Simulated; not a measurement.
# NbRh (P4/mmm): further runs

Aim: see how the results for NbRh move with the level of theory and the settings. Levels: BLYP+D4, PBE, revPBE, BLYP. Tasks: relaxation of cell and atoms, single point.

Everything below comes from runs of the program. Logs are shortened: lines on timing, memory, paths and dates and some standing lists are left out, and cuts for length are marked.

**1. The structure**

Symmetry: P4/mmm, No. 123, tetragonal system. The conventional cell has a = 2.842 Å, b = 2.842 Å, c = 3.809 Å, α = 90.00°, β = 90.00°, γ = 90.00°. Rh (site symmetry 4/mmm) has 8 Nb at 2.77 Å and 4 Rh at 2.84 Å as nearest neighbours. Around Nb (site symmetry 4/mmm) lie 8 Rh at 2.77 Å and 4 Nb at 2.84 Å.

**2. Relaxation of cell and atoms, BLYP+D4**

File input.yaml:

```yaml
crystal:
  lattice:
    - [2.842, 0.0, 0.0]
    - [0.0, 2.842, 0.0]
    - [0.0, 0.0, 3.809]
  atoms:
    - { symbol: Rh, position: [0.5, 0.5, 0.5] }
    - { symbol: Nb, position: [0.0, 0.0, 0.0] }
hamiltonian:
  xc: blyp
  pseudopotentials: { kind: paw }
  dispersion: d4
kpoints:
  mp_grid: { grid: [9, 9, 7] }
scf:
  occupations: { method: fermi_dirac, width: 0.05 }
output:
  forces: true
  stress: true
  eigenvalues: true
  write_density: true
  write_potential: true
  elf: true
  volumetric_format: npy
relax:
  f_tol: 0.01
  max_steps: 40
  cell: { stress_tol: 0.05 }
```

Potentials or basis: built-in PAW.

On the command line:

```
> dft run input.yaml --threads 2 --pin off --max-ram 5632MiB --backend cpu --events-out ev --progress --plain --runs-dir out
```

What it wrote:

```text
Warning: RAYON_NUM_THREADS=2 ignored (pool sized by the plan → 2); use --threads N
Engine: dft, aarch64-unknown-linux-gnu
Pseudopotentials: kind: paw
Pseudopotential: Rh, paw, valence charge 17, recommended cutoff 420 eV (normal), Rh.paw
Pseudopotential: Nb, paw, valence charge 13, recommended cutoff 420 eV (normal), Nb.paw
Functional definition: BLYP
  parameter beta = 0.0042
  parameter a = 0.04918
  parameter b = 0.132
  parameter c = 0.2533
  parameter d = 0.349
  exchange = b88_x(beta = beta)
  correlation = lyp_c(a = a, b = b, c = c, d = d)
Crystal: 2 atoms, lattice volume = 30.765 Å³
Basis set: ecut = 420 eV, 617 PW (Γ), exchange–correlation on 40×40×54 points (8 copies of the dense FFT grid, shifted against one another)
Bands: 19, of which v1, the nominal top of the filled ones, is band 15 counted from 1 (14 counted from 0)
Symmetry: 16 space group operations
Space group: P4/mmm (ITA 123), of the structure as read, at distance tolerance 3.1e-5 Å
k-points: 60 of 567
Non-local potential: Rh, projectors of the file, l = 0: 3, l = 1: 2, l = 2: 2, l = 3: 1
Non-local potential: Nb, projectors of the file, l = 0: 3, l = 1: 2, l = 2: 2, l = 3: 1
PAW form: soft (Blöchl's): semilocal exchange-correlation on the pseudo side does not see the compensation charge
PAW frozen core: Rh, regenerated for the run's functional, and the local potential with it (the file was generated under x = pbe(κ = 0.804, μ = 0.2195149727645171), c = pbe(β = 0.06672455060314922))
PAW frozen core: Nb, regenerated for the run's functional, and the local potential with it (the file was generated under x = pbe(κ = 0.804, μ = 0.2195149727645171), c = pbe(β = 0.06672455060314922))
PAW one-centre angular grid: Rh, 590 points (default); XC on 64 Gauss nodes
PAW one-centre angular grid: Nb, 590 points (default); XC on 64 Gauss nodes
Initial density: superposition of atomic densities (neutral atoms: chi_scale 0, normalization atom), corrected by the library's trained network
Initial wavefunctions: pseudopotential atomic-orbital guess
Functional: x = b88, c = lyp
SCF iter   1: F=—  HF=-10985.154873 eV  |F-HF|=—  |Δ(HF+E_count)|=         —  Δρ=2.49e-2  dr2=2.61e-1  ethr=1.77e-3  ⟨swp⟩=4.6  Hψ=4670  notcnv=0
preconditioner: auto → none  [metal: Δε(μ)=0.045 eV  Ē_g=5.253 eV  σ=0.050 eV  W_gap=0.22  n_scr=6 (ndim 8)  ℏωp=25.0 eV  f_vac=0.000  D(μ)=1.54/eV (n_scr^D=14)  sad-step TF]
SCF iter   2: F=—  HF=-10985.131715 eV  |F-HF|=—  |Δ(HF+E_count)|=   2.32e-2  Δρ=1.41e-2  dr2=9.63e-2  ethr=8.69e-4  ⟨swp⟩=1.9  Hψ=1787  notcnv=0  defer=2
SCF iter   3: F=—  HF=-10985.120371 eV  |F-HF|=—  |Δ(HF+E_count)|=   1.13e-2  Δρ=2.12e-3  dr2=1.84e-3  ethr=3.21e-4  ⟨swp⟩=2.0  Hψ=1396  notcnv=0  defer=3
SCF iter   4: F=—  HF=-10985.120310 eV  |F-HF|=—  |Δ(HF+E_count)|=   6.05e-5  Δρ=4.43e-4  dr2=4.27e-5  ethr=6.12e-6  ⟨swp⟩=2.0  Hψ=1490  notcnv=0  defer=3
SCF iter   5: F=—  HF=-10985.120313 eV  |F-HF|=—  |Δ(HF+E_count)|=   2.49e-6  Δρ=1.27e-4  dr2=2.94e-6  ethr=1.42e-7  ⟨swp⟩=2.1  Hψ=1594  notcnv=0  defer=3
SCF iter   6: F=-10985.120313 eV  HF=-10985.120313 eV  |F-HF|=2.71e-8  |Δ(HF+E_count)|=   4.59e-7  Δρ=1.37e-5  dr2=1.67e-8  ethr=3.33e-10  ⟨swp⟩=6.2  Hψ=7250  notcnv=0
SCF 1 converged in 6 iterations: F = -10985.120313 eV  dr2 = 1.67e-8
relax step   1: F+E_penalty+E_count = -10985.12031318 eV  Δ(F+E_penalty+E_count) = +0.000e0 eV  max|allowed force component| = 5.354e-29 eV/Å  Δτ_max = 0.0000 Å  P = +5.962 GPa  Ω = 30.765 Å³  (6 SCF iters, dr2 threshold 1.00e-7 eV, accepted)
Crystal: 2 atoms, lattice volume = 32.808 Å³
Basis set: ecut = 420 eV, 641 PW (Γ), exchange–correlation on 40×40×54 points (8 copies of the dense FFT grid, shifted against one another)
Initial density: handed on by an earlier stage of this run
Initial wavefunctions: those handed on with the density
iter 1 solved again at ethr=3.84e-4 eV; its pass at ethr=3.10e-3 eV (dr2=1.15e-1 eV) is discarded
SCF iter   1: F=—  HF=-10985.111011 eV  |F-HF|=—  |Δ(HF+E_count)|=         —  Δρ=1.38e-2  dr2=1.16e-1  ethr=3.84e-4  ⟨swp⟩=1.0  Hψ=6331  notcnv=0
preconditioner: auto → none  [metal: Δε(μ)=0.024 eV  Ē_g=4.873 eV  σ=0.050 eV  W_gap=0.12  n_scr=6 (ndim 8)  ℏωp=24.3 eV  f_vac=0.000  D(μ)=1.53/eV (n_scr^D=14)]
[... 38 lines left out ...]
SCF iter   2: F=—  HF=-10985.138217 eV  |F-HF|=—  |Δ(HF+E_count)|=   2.70e-6  Δρ=7.78e-5  dr2=3.26e-6  ethr=9.92e-8  ⟨swp⟩=1.0  Hψ=1141  notcnv=0
SCF iter   3: F=—  HF=-10985.138217 eV  |F-HF|=—  |Δ(HF+E_count)|=   4.30e-7  Δρ=2.13e-5  dr2=1.99e-7  ethr=1.09e-8  ⟨swp⟩=1.0  Hψ=1142  notcnv=0
iter 4 did not close the SCF: its close was put off for the readings that it lacked (scf_convergence_deferred on its scf_iter line)
SCF iter   4: F=-10985.138217 eV  HF=-10985.138217 eV  |F-HF|=1.50e-9  |Δ(HF+E_count)|=   2.31e-8  Δρ=4.50e-6  dr2=5.15e-9  ethr=6.63e-10  ⟨swp⟩=2.5  Hψ=1825  notcnv=0
iter 5 did not close the SCF: its close was put off for the readings that it lacked (scf_convergence_deferred on its scf_iter line)
SCF iter   5: F=-10985.138217 eV  HF=-10985.138217 eV  |F-HF|=2.35e-10  |Δ(HF+E_count)|=  3.24e-10  Δρ=1.51e-6  dr2=2.84e-10  ethr=1.72e-11  ⟨swp⟩=2.0  Hψ=1787  notcnv=0
SCF iter   6: F=-10985.138217 eV  HF=-10985.138217 eV  |F-HF|=3.64e-12  |Δ(HF+E_count)|=  3.38e-10  Δρ=2.24e-7  dr2=1.05e-11  ethr=1.00e-12  ⟨swp⟩=4.0  Hψ=5578  notcnv=0
SCF 5 converged in 6 iterations: F = -10985.138217 eV  dr2 = 1.05e-11
relax step   5: F+E_penalty+E_count = -10985.13821683 eV  Δ(F+E_penalty+E_count) = -2.535e-5 eV  max|allowed force component| = 9.762e-30 eV/Å  Δτ_max = 0.0000 Å  P = -0.002 GPa  Ω = 31.524 Å³  energy of the carried Pulay correction = -2.921e-4 eV  (6 SCF iters, accepted)
Initial wavefunctions: pseudopotential atomic-orbital guess (no wavefunctions were taken with the density)
iter 1 solved again at ethr=4.04e-8 eV; its pass at ethr=3.10e-3 eV (dr2=1.21e-5 eV) is discarded
SCF iter   1: F=—  HF=-10985.138451 eV  |F-HF|=—  |Δ(HF+E_count)|=         —  Δρ=1.62e-4  dr2=2.18e-7  ethr=4.04e-8  ⟨swp⟩=3.0  Hψ=7783  notcnv=0
preconditioner: auto → none  [metal: Δε(μ)=0.014 eV  Ē_g=5.053 eV  σ=0.050 eV  W_gap=0.07  n_scr=6 (ndim 8)  ℏωp=24.7 eV  f_vac=0.000  D(μ)=1.47/eV (n_scr^D=14)]
SCF iter   2: F=—  HF=-10985.138503 eV  |F-HF|=—  |Δ(HF+E_count)|=   5.20e-5  Δρ=8.10e-5  dr2=5.23e-8  ethr=7.25e-10  ⟨swp⟩=2.6  Hψ=2008  notcnv=0
SCF iter   3: F=—  HF=-10985.138520 eV  |F-HF|=—  |Δ(HF+E_count)|=   1.68e-5  Δρ=5.12e-6  dr2=2.53e-9  ethr=1.74e-10  ⟨swp⟩=2.0  Hψ=1546  notcnv=0
iter 4 did not close the SCF: its close was put off for the readings that it lacked (scf_convergence_deferred on its scf_iter line)
SCF iter   4: F=-10985.138520 eV  HF=-10985.138520 eV  |F-HF|=3.46e-10  |Δ(HF+E_count)|=   4.50e-8  Δρ=4.99e-7  dr2=1.12e-11  ethr=8.42e-12  ⟨swp⟩=2.8  Hψ=1971  notcnv=0
iter 5 did not close the SCF: its close was put off for the readings that it lacked (scf_convergence_deferred on its scf_iter line)
SCF iter   5: F=-10985.138520 eV  HF=-10985.138520 eV  |F-HF|=3.64e-12  |Δ(HF+E_count)|=  3.47e-10  Δρ=1.08e-7  dr2=8.54e-13  ethr=1.00e-12  ⟨swp⟩=1.0  Hψ=1140  notcnv=0
iter 6 did not close the SCF: its close was put off for the readings that it lacked (scf_convergence_deferred on its scf_iter line)
SCF iter   6: F=-10985.138520 eV  HF=-10985.138520 eV  |F-HF|=0.00e0  |Δ(HF+E_count)|=  5.46e-12  Δρ=2.60e-8  dr2=5.32e-14  ethr=1.00e-12  ⟨swp⟩=1.0  Hψ=1140  notcnv=0
iter 7 did not close the SCF: its close was put off for the readings that it lacked (scf_convergence_deferred on its scf_iter line)
SCF iter   7: F=-10985.138520 eV  HF=-10985.138520 eV  |F-HF|=0.00e0  |Δ(HF+E_count)|=    0.00e0  Δρ=5.34e-9  dr2=3.60e-15  ethr=1.00e-12  ⟨swp⟩=1.0  Hψ=1140  notcnv=0
SCF iter   8: F=-10985.138520 eV  HF=-10985.138520 eV  |F-HF|=5.46e-12  |Δ(HF+E_count)|=  3.64e-12  Δρ=3.68e-10  dr2=2.41e-17  ethr=1.00e-12  ⟨swp⟩=2.0  Hψ=3409  notcnv=0
SCF 6 converged in 8 iterations: F = -10985.138520 eV  dr2 = 2.41e-17
relax step   6: F+E_penalty+E_count = -10985.13851972 eV  Δ(F+E_penalty+E_count) = -3.029e-4 eV  max|allowed force component| = 3.254e-30 eV/Å  Δτ_max = 0.0000 Å  P = +0.003 GPa  Ω = 31.524 Å³  stress off target by 1.12e-2 GPa  SCF on the basis re-selected at this cell (its energy is not comparable with the rows above)  (8 SCF iters)
basis re-selected at this cell: Δ(F+E_penalty+E_count) = -3.029e-4 eV, ΔP = +0.005 GPa vs the last step (what re-selecting the basis moved, of the pressure what is left beyond the Pulay correction that the steps carried, after the strain that the cell walked since its last selection, with what the two solves' SCF thresholds leave and, on support functions, any second-order correction that the steps lacked; it is no measure of the basis error at this ecutwfc). This SCF's stress stands 1.12e-2 GPa from its target on what of the cell is left free (relax.cell.stress_tol is 5.00e-2 GPa) and its largest allowed force component is 3.25e-30 eV/Å (relax.f_tol is 1.00e-2 eV/Å): within both
SCF converged after 8 iterations
Free energy (F): -10985.138520 eV
Harris-Foulkes:  -10985.138520 eV  (|F-HF|=5.46e-12)
Internal energy: -10985.126520 eV  (E = F + TS)
E sigma→0 (E₀):  -10985.132520 eV
Entropy (-TS):   -0.012000 eV (-6.000 meV/atom)
Fermi energy:    20.591669 eV
--- Per-component energies (eV) ---
  E_band       = -149.381289
  E_kinetic    = 971.306727
  E_local      = -2419.948109  (includes V_loc(G=0)·N_el)
  E_nonlocal   = 474.358812
  E_hartree    = 843.522545
  E_xc         = -392.445198
  E_vxc        = -484.349951  (∫ρ·V_xc dr)
  E_paw        = -6694.241723  (= ΣΔE_a)
  E_vpaw       = -377.794687  (= ΣTr[D̂ρ^β])
  E_aug_tail   = 0.000831  (compensation charges beyond the density's cutoff)
  E_ewald      = -3765.766077
  E_disp       = -2.089202  (pairwise vdW)
  E_core_change = 0.174875  (= ΣΔE_core)
  E_smearing   = -0.012000  (= −TS)
  E_closure    = 0.000000  (closes the sum)
  Σ components = -10985.138520   (vs F -10985.138520, Δ=0.00e0)
--- Forces (eV/Å), atoms counted from 1 ---
  atom   1  Rh    -0.00000000    -0.00000000     0.00000000
  atom   2  Nb     0.00000000     0.00000000     0.00000000
  max |Σ_I F_I| component: 6.11e-30 eV/Å
--- Stress (GPa, compression-positive) ---
       -0.001124       0.000000       0.000000
        0.000000      -0.001124       0.000000
        0.000000       0.000000       0.011222
  P = ⅓ Tr σ = 0.0030 GPa (0.030 kbar)
--- Band table (eV; the first three rows and the last of 60) ---
  k-point 0: bands = ["-57.7737", "-34.3788", "-25.7344", "-25.5402", "-25.5402", "-10.4498", "-9.9307", "-9.9307", "13.7887", "15.3545", "15.8012", "18.4256", "18.4256", "19.5368", "19.9541", "21.6254", "24.5530", "24.5530", "24.8265"]
  k-point 1: bands = ["-57.7737", "-34.3795", "-25.7324", "-25.5400", "-25.5400", "-10.4652", "-9.9318", "-9.9318", "14.0740", "15.5176", "15.9130", "18.5306", "18.5306", "19.3212", "19.9803", "21.3167", "24.1344", "24.1344", "24.1838"]
  k-point 2: bands = ["-57.7736", "-34.3811", "-25.7278", "-25.5396", "-25.5396", "-10.4997", "-9.9343", "-9.9343", "14.8562", "15.9340", "16.2197", "18.7927", "18.8043", "18.8043", "20.0411", "20.4199", "22.7989", "23.2766", "23.2766"]
  k-point 59: bands = ["-57.7388", "-34.1668", "-25.7301", "-25.7296", "-25.6917", "-10.7384", "-10.7374", "-10.3050", "16.6156", "17.0400", "17.3300", "17.4475", "18.8685", "18.9983", "19.6133", "21.2113", "23.2193", "25.8431", "28.9106"]
--- Relaxed structure (5 steps of the walk, 4 accepted, 1 SCFs on fresh bases) ---
  F+E_penalty+E_count = -10985.13851972 eV   max|allowed force component| = 3.254e-30 eV/Å   (the final SCF, on the basis selected at the relaxed cell)
  cell:  # Å, volume = 31.5237 Å³
    - [2.8491080491539287, -1.200929616181099e-34, 0.0]
    - [5.45877098264136e-35, 2.8491080491539287, 0.0]
    - [0.0, 0.0, 3.8834700560436817]
  atoms:
    - { symbol: Rh, position: [0.5, 0.5, 0.49999999999999994] }
    - { symbol: Nb, position: [0.0, 0.0, 0.0] }
```

It took 6.1 s on 2 threads of Arm Neoverse V2, shared host; peak memory 0.34 GiB.

Results:

| Property | Result |
| --- | --- |
| Free energy | -10985.1385 eV |
| Relaxed volume | 15.76 Å³/atom |
| Relaxed cell | a = 2.849 Å, b = 2.849 Å, c = 3.883 Å, α = 90.00°, β = 90.00°, γ = 90.00° |
| Space group after relaxing (to 0.05 Å) | P4/mmm (No. 123) |
| Energy gained by relaxing | 9.1 meV/atom |
| Ionic steps | 5 |
| Pressure after relaxing | 0.0 GPa |
| Band gap on the k mesh | none (metal or under the smearing width) |

Step by step:
| step | energy change (eV) | largest force (eV/Å) | volume (Å³) |
| --- | --- | --- | --- |
| 1 | 0.0000 | 0.0000 | 30.77 |
| 2 | -0.0178 | 0.0000 | 31.55 |
| 3 | -0.0179 | 0.0000 | 31.54 |
| 4 | -0.0179 | 0.0000 | 31.52 |
| 5 | -0.0182 | 0.0000 | 31.52 |

Final structure:
```xyz
2
Lattice="2.8491 0.0000 0.0000 0.0000 2.8491 0.0000 0.0000 0.0000 3.8835" Properties=species:S:1:pos:R:3 pbc="T T T"
Rh    1.4246    1.4246    1.9417
Nb    0.0000    0.0000    0.0000
```

Levels at points of the mesh, in eV from the Fermi level:
```csv
k point,band 13,band 14,band 15,band 16,band 17,band 18
"(0.00, 0.00, 0.00)",-2.17,-1.05,-0.64,1.03,3.96,3.96
```

Caveat: the plane-wave basis is chosen anew once the cell has moved, so the energies of steps on either side of that aren't comparable; pairwise dispersion overbinds metals, which lowers pressure and volume; the PAW data sets come from PBE, with cores solved anew for the run's functional, which leaves a small shift of forces and pressure.

**3. Single point, PBE**

File input.yaml:

```yaml
crystal:
  lattice:
    - [2.842, 0.0, 0.0]
    - [0.0, 2.842, 0.0]
    - [0.0, 0.0, 3.809]
  atoms:
    - { symbol: Rh, position: [0.5, 0.5, 0.5] }
    - { symbol: Nb, position: [0.0, 0.0, 0.0] }
hamiltonian:
  xc: pbe
  pseudopotentials: { kind: paw }
kpoints:
  mp_grid: { grid: [9, 9, 7] }
scf:
  occupations: { method: gaussian, width: 0.027 }
output:
  forces: true
  stress: true
  eigenvalues: true
```

Potentials or basis: built-in PAW.

On the command line:

```
> dft run input.yaml --threads 2 --pin off --max-ram 5632MiB --backend cpu --events-out ev --progress --plain --runs-dir out
```

What it wrote:

```text
Warning: RAYON_NUM_THREADS=2 ignored (pool sized by the plan → 2); use --threads N
Engine: dft, aarch64-unknown-linux-gnu
Pseudopotentials: kind: paw
Pseudopotential: Rh, paw, valence charge 17, recommended cutoff 420 eV (normal), Rh.paw
Pseudopotential: Nb, paw, valence charge 13, recommended cutoff 420 eV (normal), Nb.paw
Functional definition: PBE
  parameter kappa = 0.804
  parameter beta = 0.06672455060314922
  exchange = pbe_x(kappa = kappa, mu = beta*pi^2/3)
  correlation = pbe_c(beta = beta)
Crystal: 2 atoms, lattice volume = 30.765 Å³
Basis set: ecut = 420 eV, 617 PW (Γ), exchange–correlation on 40×40×54 points (8 copies of the dense FFT grid, shifted against one another)
Bands: 19, of which v1, the nominal top of the filled ones, is band 15 counted from 1 (14 counted from 0)
Symmetry: 16 space group operations
Space group: P4/mmm (ITA 123), of the structure as read, at distance tolerance 3.1e-5 Å
k-points: 60 of 567
Non-local potential: Rh, projectors of the file, l = 0: 3, l = 1: 2, l = 2: 2, l = 3: 1
Non-local potential: Nb, projectors of the file, l = 0: 3, l = 1: 2, l = 2: 2, l = 3: 1
PAW form: soft (Blöchl's): semilocal exchange-correlation on the pseudo side does not see the compensation charge
PAW one-centre angular grid: Rh, 590 points (default); XC on 64 Gauss nodes
PAW one-centre angular grid: Nb, 590 points (default); XC on 64 Gauss nodes
Initial density: superposition of atomic densities (neutral atoms: chi_scale 0, normalization atom), corrected by the library's trained network
Initial wavefunctions: pseudopotential atomic-orbital guess
Functional: x = pbe(κ = 0.804, μ = 0.2195149727645171), c = pbe(β = 0.06672455060314922)
SCF iter   1: F=—  HF=-10956.001867 eV  |F-HF|=—  |Δ(HF+E_count)|=         —  Δρ=8.84e-3  dr2=3.57e-2  ethr=1.77e-3  ⟨swp⟩=5.0  Hψ=4738  notcnv=0
preconditioner: auto → none  [insulator: Δε(μ)=0.033 eV  Ē_g=5.300 eV  σ=0.027 eV  W_gap=0.62  n_scr=6 (ndim 8)  ℏωp=25.0 eV  f_vac=0.000  D(μ)=1.04/eV (n_scr^D=6)  ε∞_Penn≈23.3]
SCF iter   2: F=—  HF=-10955.999822 eV  |F-HF|=—  |Δ(HF+E_count)|=   2.05e-3  Δρ=2.79e-3  dr2=3.93e-3  ethr=1.19e-4  ⟨swp⟩=1.9  Hψ=1810  notcnv=0  defer=16
SCF iter   3: F=—  HF=-10955.999473 eV  |F-HF|=—  |Δ(HF+E_count)|=   3.49e-4  Δρ=8.78e-4  dr2=3.65e-4  ethr=1.31e-5  ⟨swp⟩=1.2  Hψ=1136  notcnv=0  defer=16
SCF iter   4: F=—  HF=-10955.999444 eV  |F-HF|=—  |Δ(HF+E_count)|=   2.87e-5  Δρ=1.14e-4  dr2=2.92e-6  ethr=1.22e-6  ⟨swp⟩=1.8  Hψ=1221  notcnv=0  defer=16
SCF iter   5: F=—  HF=-10955.999454 eV  |F-HF|=—  |Δ(HF+E_count)|=   9.71e-6  Δρ=2.38e-5  dr2=6.36e-8  ethr=9.72e-9  ⟨swp⟩=2.0  Hψ=1561  notcnv=0  defer=16
SCF iter   6: F=-10955.999454 eV  HF=-10955.999454 eV  |F-HF|=4.55e-10  |Δ(HF+E_count)|=   1.59e-8  Δρ=4.13e-6  dr2=2.20e-9  ethr=2.12e-10  ⟨swp⟩=2.7  Hψ=4032  notcnv=0
SCF 1 converged in 6 iterations: F = -10955.999454 eV  dr2 = 2.20e-9
SCF converged after 6 iterations
Free energy (F): -10955.999454 eV
Harris-Foulkes:  -10955.999454 eV  (|F-HF|=4.55e-10)
Internal energy: -10955.999402 eV  (E = F + TS)
E sigma→0 (E₀):  -10955.999428 eV
Entropy (-TS):   -0.000052 eV (-0.026 meV/atom)
Fermi energy:    20.656267 eV
--- Per-component energies (eV) ---
  E_band       = -148.631558
  E_kinetic    = 970.793440
  E_local      = -2367.838024  (includes V_loc(G=0)·N_el)
  E_nonlocal   = 473.320826
  E_hartree    = 823.683877
  E_xc         = -398.996486
  E_vxc        = -493.599712  (∫ρ·V_xc dr)
  E_paw        = -6660.158168  (= ΣΔE_a)
  E_vpaw       = -378.677155  (= ΣTr[D̂ρ^β])
  E_aug_tail   = 0.000870  (compensation charges beyond the density's cutoff)
  E_ewald      = -3796.805736
  E_smearing   = -0.000052  (= −TS)
  E_closure    = 0.000000  (closes the sum)
  Σ components = -10955.999454   (vs F -10955.999454, Δ=0.00e0)
--- Forces (eV/Å), atoms counted from 1 ---
  atom   1  Rh     0.00000000    -0.00000000     0.00000000
  atom   2  Nb    -0.00000000     0.00000000     0.00000000
  max |Σ_I F_I| component: 1.77e-29 eV/Å
--- Stress (GPa, compression-positive) ---
        5.877402       0.000000       0.000000
        0.000000       5.877402       0.000000
        0.000000       0.000000       9.987767
  P = ⅓ Tr σ = 7.2475 GPa (72.475 kbar)
--- Band table (eV; the first three rows and the last of 60) ---
  k-point 0: bands = ["-57.8050", "-34.1657", "-25.7573", "-25.5720", "-25.5720", "-10.2459", "-9.7184", "-9.7184", "13.5977", "15.1689", "15.6493", "18.4040", "18.4040", "19.7340", "19.9591", "21.8783", "24.8352", "24.8352", "25.0783"]
  k-point 1: bands = ["-57.8049", "-34.1666", "-25.7549", "-25.5717", "-25.5717", "-10.2652", "-9.7198", "-9.7198", "13.8973", "15.3464", "15.7695", "18.5121", "18.5121", "19.4915", "19.9892", "21.5546", "24.3673", "24.3673", "24.4446"]
  k-point 2: bands = ["-57.8048", "-34.1685", "-25.7496", "-25.5711", "-25.5711", "-10.3083", "-9.7229", "-9.7229", "14.7149", "15.7988", "16.0996", "18.7950", "18.7950", "18.9020", "20.0592", "20.6074", "23.0743", "23.4293", "23.4293"]
  k-point 59: bands = ["-57.7686", "-33.9444", "-25.7675", "-25.7669", "-25.7139", "-10.5567", "-10.5560", "-10.1087", "16.5420", "16.9618", "17.2889", "17.4084", "18.8469", "18.9435", "19.6650", "21.2583", "23.4742", "26.1071", "29.1941"]
```

It took 0.76 s on 2 threads of Arm Neoverse V2, shared host; peak memory 0.31 GiB.

What came out:

```
Free energy            : -10955.9995 eV
Pressure               : 7.2 GPa
Band gap on the k mesh : none (metal or under the smearing width)
```

Stress tensor (GPa, compression positive):
```
5.88 0.00 0.00
0.00 5.88 0.00
0.00 0.00 9.99
```

Levels at points of the mesh, in eV from the Fermi level:
| k point | band 13 | band 14 | band 15 | band 16 | band 17 | band 18 |
| --- | --- | --- | --- | --- | --- | --- |
| (0.00, 0.00, 0.00) | -2.25 | -0.92 | -0.70 | 1.22 | 4.18 | 4.18 |

(Part 1 of 2 ends here.)
